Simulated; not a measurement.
**Electric field gradients in ZnNi**

Computed with an electronic-structure code, DFT PBEsol, scalar-relativistic, plane waves, PAW. Plane waves to 420 eV; Γ-centred k mesh 16×16×14; Fermi-Dirac smearing of 0.15 eV. No spin polarisation.

Equilibrium structure at this level:
```
Zn Ni
1.0
     2.66416    0.00000    0.00000
     0.00000    2.66416    0.00000
     0.00000    0.00000    3.23554
Zn Ni
1 1
Direct
  0.50000 0.50000 0.50000
  0.00000 0.00000 0.00000
```

In a metal these results depend on the k mesh and the smearing. Spin polarisation was left out, and a magnetic state may lie lower.

Problem. Give V_zz (10²¹ V/m²) and the asymmetry η at each distinct site.

Solution.
```json
{"atom": "Zn (atom 1)", "V_zz": "-1.58", "η": "0.00"}
{"atom": "Ni (atom 2)", "V_zz": "1.94", "η": "0.00"}
```

Cost: 1 run of about 0.16 core-minutes, on Arm Neoverse V2 (shared hosts).